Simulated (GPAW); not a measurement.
# SnS2 (Berndtite-2T) (P-3m1) in GPAW: a series of runs, part 2 of 2

GPAW 26.7.0. The steps go on from the part before.

### Step 3. Eps q, LDA

The input, run.py:

```python
import numpy as np
from ase import Atoms
from ase.dft.bandgap import bandgap
from ase.io import write
from gpaw import GPAW, PW
from gpaw.response.df import DielectricFunction

atoms = Atoms(['Sn', 'S', 'S'],
              cell=[[3.639, 0.0, 0.0],
                    [-1.8195, 3.1514664444, 0.0],
                    [0.0, 0.0, 5.868]],
              scaled_positions=[[0.0, 0.0, 0.0],
                                [0.6666666667, 0.3333333333, 0.75],
                                [0.3333333333, 0.6666666667, 0.25]],
              pbc=True)

calc = GPAW(mode=PW(500),
            xc='LDA',
            kpts={'size': (7, 7, 4), 'gamma': True},
            occupations={'name': 'fermi-dirac', 'width': 0.05},
            nbands=24,
            convergence={'density': 1e-06},
            maxiter=60,
            txt='gpaw.txt')
atoms.calc = calc
energy = atoms.get_potential_energy()
calc.write('gs.gpw')
write('result.traj', atoms)
print(f'Energy: {energy:.6f} eV')
print('Fermi level:', round(calc.get_fermi_level(), 4), 'eV')
print(f'Gap: {bandgap(calc)[0]:.4f} eV, direct: {bandgap(calc, direct=True)[0]:.4f} eV')

dense = calc.fixed_density(kpts={'size': (4, 4, 4), 'gamma': True},
                           nbands=28, convergence={'bands': 22},
                           update_fermi_level=True, txt='dense.txt')
dense.write('dense.gpw', mode='all')

df = DielectricFunction('dense.gpw', frequencies=np.array([0.0]), hilbert=False, eta=0.001,
                        ecut=120, nbands=22, txt='df.txt')
for q_c in [[0.0, 0.0, 0.25], [0.0, 0.0, 0.5], [0.0, 0.0, 0.75], [0.25, 0.0, 0.0], [0.5, 0.0, 0.0], [0.75, 0.0, 0.0]]:
    e0, e = df.get_dielectric_function(xc='RPA', q_c=q_c, filename=None)
    q = np.linalg.norm(2 * np.pi * np.array(q_c) @ atoms.cell.reciprocal())
    print(q_c, f'|q| = {q:.4f} 1/A: eps {e0[0].real:.4f} without, {e[0].real:.4f} with local fields')
```

Potentials or basis: the program's PAW data sets (release 1.2.1) made for this functional, pw.

Launch:

```sh
OMP_NUM_THREADS=1 python run.py
```

gpaw.txt:

```text
__  _  _
 | _ |_)|_||  |
 |__||  | ||/\| - 26.7.0

Input parameters:
  mode=PW(ecut=500.0),
  convergence={'density': 1e-06},
  kpts=MonkhorstPack(size=(7, 7, 4), gamma=True),
  maxiter=60,
  nbands=24,
  occupations=Occupations(name='fermi-dirac', width=0.05),
  xc=XC(name='LDA')

Diagonalizing LCAO Hamiltonian
Converting LCAO to pw mode

            S

         S

       Sn

Atoms  # Å, Bohr magnetons
|   | symbol |         x |        y |        z |    initial magnetic moments |
|---|--------|-----------|----------|----------|-----------------------------|
| 0 |     Sn |  0.000000 | 0.000000 | 0.000000 | ( 0.0000,  0.0000,  0.0000) |
| 1 |      S |  1.819500 | 1.050489 | 4.401000 | ( 0.0000,  0.0000,  0.0000) |
| 2 |      S | -0.000000 | 2.100978 | 1.467000 | ( 0.0000,  0.0000,  0.0000) |

Unit cell  # Å
| periodic |         x |        y |        z |  lengths |     angles |
|----------|-----------|----------|----------|----------|------------|
|      yes |  3.639000 | 0.000000 | 0.000000 | 3.639000 |  90.000000 |
|      yes | -1.819500 | 3.151466 | 0.000000 | 3.639000 |  90.000000 |
|      yes |  0.000000 | 0.000000 | 5.868000 | 5.868000 | 120.000000 |

Number of symmetries: 12
Symmetry operations  # r_c * U_cc + t_c -> r_c
|    | kind |            matrix            |
|----|------|------------------------------|
|  0 |  σ   |  1, 1, 0,  0,-1, 0,  0, 0, 1 |
|  1 |  S6  |  1, 1, 0, -1, 0, 0,  0, 0,-1 |
|  2 |  E   |  1, 0, 0,  0, 1, 0,  0, 0, 1 |
|  3 |  C2  |  1, 0, 0, -1,-1, 0,  0, 0,-1 |
|  4 |  C2  |  0, 1, 0,  1, 0, 0,  0, 0,-1 |
|  5 |  C3  |  0, 1, 0, -1,-1, 0,  0, 0, 1 |
|  6 |  S6  |  0,-1, 0,  1, 1, 0,  0, 0,-1 |
|  7 |  σ   |  0,-1, 0, -1, 0, 0,  0, 0, 1 |
|  8 |  σ   | -1, 0, 0,  1, 1, 0,  0, 0, 1 |
|  9 |  i   | -1, 0, 0,  0,-1, 0,  0, 0,-1 |
| 10 |  C3  | -1,-1, 0,  1, 0, 0,  0, 0, 1 |
| 11 |  C2  | -1,-1, 0,  0, 1, 0,  0, 0,-1 |

BZ-sampling:
  Number of BZ points: 196
  Number of IBZ points: 28

  Monkhorst-Pack size: [7, 7, 4]
  Monkhorst-Pack shift: [0.0, 0.0, 0.125]

K-points  # in reciprocal-cell coordinates
|     |                                coordinates |     weight |
|-----|--------------------------------------------|------------|
|   0 | (  0.00000000,   0.00000000,   0.00000000) | 0.00510204 |
|   1 | (  0.00000000,   0.00000000,   0.25000000) | 0.01020408 |
|   2 | (  0.00000000,   0.00000000,   0.50000000) | 0.00510204 |
|   3 | (  0.14285714,   0.00000000,  -0.25000000) | 0.03061224 |
|   4 | (  0.14285714,   0.00000000,   0.00000000) | 0.03061224 |
|   5 | (  0.14285714,   0.00000000,   0.25000000) | 0.03061224 |
|   6 | (  0.14285714,   0.00000000,   0.50000000) | 0.03061224 |
|   7 | (  0.28571429,  -0.14285714,   0.00000000) | 0.03061224 |
|   8 | (  0.28571429,  -0.14285714,   0.25000000) | 0.06122449 |
|   9 | (  0.28571429,  -0.14285714,   0.50000000) | 0.03061224 |
| ... |                                            |            |
|  27 | (  0.42857143,   0.42857143,   0.50000000) | 0.03061224 |

Plane wave coefficients: 1737
Cutoff: 500.0 eV

Spin-components: 1 (collinear spins)
Bands:           24
Projectors:      16
Spin-degeneracy: 2
Datatype:        complex128

Density:
  Valence electrons: 26.0
  Components: 1
  Grid points: [20 20 32]
  Charge: 0.0  # |e|

Potential:
  Grid points: [20 20 32]

species:
  Sn:
    name:    Tin
    Z:       50.0
    valence: 14
    core:    36
    charge:  0.0  # [|e|]
    compensation charges:
      type: gauss
      rc: 0.38  # [Å]
      lmax: 2
    cutoffs:
      filter: 2.23  # [Å]
      core: 2.35  # [Å]
    projectors
    | kind |    occ | energy [eV] | rcut [Å] |
    |------|--------|-------------|----------|
    |   5s |  2.000 |     -10.799 |    1.201 |
    |   5p |  2.000 |      -3.869 |    1.270 |
    |   4d | 10.000 |     -25.910 |    1.185 |
    |    s |        |      16.413 |    1.201 |
    |    p |        |      23.342 |    1.270 |
    |    d |        |       1.302 |    1.185 |

    Using partial waves for Sn as LCAO basis

  S:
    name:    Sulfur
    Z:       16.0
    valence: 6
    core:    10
    charge:  0.0  # [|e|]
    compensation charges:
      type: gauss
      rc: 0.24  # [Å]
      lmax: 2
    cutoffs:
      filter: 1.77  # [Å]
      core: 1.66  # [Å]
    projectors
    | kind |    occ | energy [eV] | rcut [Å] |
    |------|--------|-------------|----------|
    |   3s |  2.000 |     -17.278 |    0.974 |
    |   3p |  4.000 |      -7.106 |    0.979 |
    |    s |        |       9.933 |    0.974 |
    |    p |        |      20.105 |    0.979 |
    |    d |        |       0.000 |    0.900 |

    Using partial waves for S as LCAO basis

Reference energy: -189514.754698  # eV

eigensolver:
  PPCG
  Converge bands: occupied
  niter=2

density mixing:
  MSR1-Mixer
  Pratt-step length: 0.05
  Maximum mixing coefficient: 0.75
  Old densities: 10
  SVD Regularization: 0.005
  Good broyden scale: 1.0
  Trust region scale: 1.0
  Backstep threshold: 4.0
  History deletion threshold: 6.0
  Fourier metric: weight=20.0, sigma=0.015

occupation numbers:
  Fermi-Dirac:
    width: 0.0500  # eV

poisson solver:
  ecut: 4000.0  # eV

xc functional:
  name: None

convergence criteria:
- Maximum integral of absolute [dens]ity change: 1e-06 electrons / valence electron
- Maximum [total energy] change in last 3 cyles: 0.0005 eV / valence electron
- Maximum integral of absolute [eigenst]ate change: 4e-08 eV^2 / valence electron
maximum number of iterations: 60

SCF iterations
|iter     | |      energy | eigst |  dens |
|---------|-|-------------|-------|-------|
|iter:   1| |  -15.737664 | +0.11 |       |
|iter:   2| |  -15.651879 | -1.80 | -1.17 |
|iter:   3| |  -15.326606 | -1.68 | -1.21 |
|iter:   4| |  -15.290721 | -2.51 | -1.66 |
|iter:   5| |  -15.288778 | -4.08 | -2.07 |
|iter:   6| |  -15.288122c| -4.17 | -2.38 |
|iter:   7| |  -15.288122c| -5.89 | -3.41 |
|iter:   8| |  -15.288123c| -7.05 | -3.95 |
|iter:   9| |  -15.288123c| -7.59c| -4.66 |
|iter:  10| |  -15.288123c| -8.20c| -5.54 |
|iter:  11| |  -15.288123c| -8.65c| -6.10c|

Converged in 11 steps
Energy contributions relative to reference atoms: (reference = -189514.754698)

Energy contributions:
  Kinetic:          19.177562
  Coulomb:         -17.471054
  Zero:              0.015327
  External:          0.000000
  Xc:              -17.009959
  Entropy:          -0.000000
  Spinorbit:         0.000000
  ----------------------------
  Free energy:     -15.288123
  Extrapolated:    -15.288123

dipole moment: (-6.096386, -10.559251, -19.661222)  # |e|*Ang

Fermi level: 5.209
Eigenvalues  # (at kpt = [0.000, 0.000, 0.000])
| band index |      eig [eV] | occ [0-2] |
|------------|---------------|-----------|
|          0 |       -16.315 |     2.000 |
|        ... |               |           |
|          5 |        -9.341 |     2.000 |
|          6 |        -7.198 |     2.000 |
|          7 |        -1.202 |     2.000 |
|          8 |         3.885 |     2.000 |
|          9 |         3.885 |     2.000 |
|         10 |         4.193 |     2.000 |
[... 8 lines left out ...]
|         19 |        13.973 |     0.000 |
|         20 |        14.880 |     0.000 |
|        ... |               |           |
|         23 |        15.935 |     0.000 |

Gap: 1.280 eV
Transition (v -> c):
  (s=0, k=0, n=12, [0.00, 0.00, 0.00]) -> (s=0, k=18, n=13, [0.43, 0.00, -0.25])
Direct/indirect transitions are different
Direct gap: 1.730 eV
Transition at: (s=0, k=0, n=12, [0.00, 0.00, 0.00])
# Writing to gs.gpw (mode='')
```

stdout:

```text
Energy: -15.288123 eV
Fermi level: 5.2093 eV
Gap: 1.2802 eV, direct: 1.7300 eV
[0.0, 0.0, 0.25] |q| = 0.2677 1/A: eps 7.7406 without, 5.4156 with local fields
[0.0, 0.0, 0.5] |q| = 0.5354 1/A: eps 5.5425 without, 3.9172 with local fields
[0.0, 0.0, 0.75] |q| = 0.8031 1/A: eps 3.9203 without, 2.8705 with local fields
[0.25, 0.0, 0.0] |q| = 0.4984 1/A: eps 6.1689 without, 5.1344 with local fields
[0.5, 0.0, 0.0] |q| = 0.9969 1/A: eps 3.2699 without, 2.7357 with local fields
[0.75, 0.0, 0.0] |q| = 1.4953 1/A: eps 1.9824 without, 1.7622 with local fields
```

df.txt:

```text
FrequencyGridDescriptor(from 0.000 to 0.000 eV, 1 points)
FrequencyGridDescriptor(from 0.000 to 0.000 eV, 1 points)

Calculating chi0 body with:
    Ground state adapter containing:
    Number of spins: 1
    Number of kpoints: 64
    Number of irreducible kpoints: 13
    Number of completely occupied states: 12
    Number of partially occupied states: 14

    Linear response parametrization:
    q_c: [0.0, 0.0, 0.25]
    Number of frequency points: 1
    Planewave cutoff: 120.0
    Number of bands: 22
    Number of planewaves: 208
    Broadening (eta): 0.001

Integrating chi0 body.
[... 18 lines left out ...]
    Linear response parametrization:
    q_c: [0.0, 0.0, 0.5]
    Number of frequency points: 1
    Planewave cutoff: 120.0
    Number of bands: 22
    Number of planewaves: 214
    Broadening (eta): 0.001

Integrating chi0 body.

Symmetries of q_c:
    Direct symmetries (Uq -> q): 12
    Indirect symmetries (TUq -> q): 0
In total 12 allowed symmetries.

Integral kind: response function

Finished calculating chi0

[... 3 further blocks of this kind ...]
Calculating chi0 body with:
    Ground state adapter containing:
    Number of spins: 1
    Number of kpoints: 64
    Number of irreducible kpoints: 13
    Number of completely occupied states: 12
    Number of partially occupied states: 14

    Linear response parametrization:
    q_c: [0.75, 0.0, 0.0]
    Number of frequency points: 1
    Planewave cutoff: 120.0
    Number of bands: 22
    Number of planewaves: 196
    Broadening (eta): 0.001

Integrating chi0 body.

Symmetries of q_c:
    Direct symmetries (Uq -> q): 2
    Indirect symmetries (TUq -> q): 0
In total 2 allowed symmetries.

Integral kind: response function

Finished calculating chi0
```

The run converged, but some of its settings lie outside the range that counts as converged, so its numbers aren't taken as properties of the crystal.

Results:

```yaml
Free_energy: -15.2881 eV
Band_gap_on_the_k_mesh: 1.28 eV, indirect (least direct gap 1.73 eV)
```

Caveat: the k mesh is coarse (spacing up to 0.50 Å⁻¹), so the values aren't converged; spin-orbit coupling is left out, which moves the levels of the heavy elements.
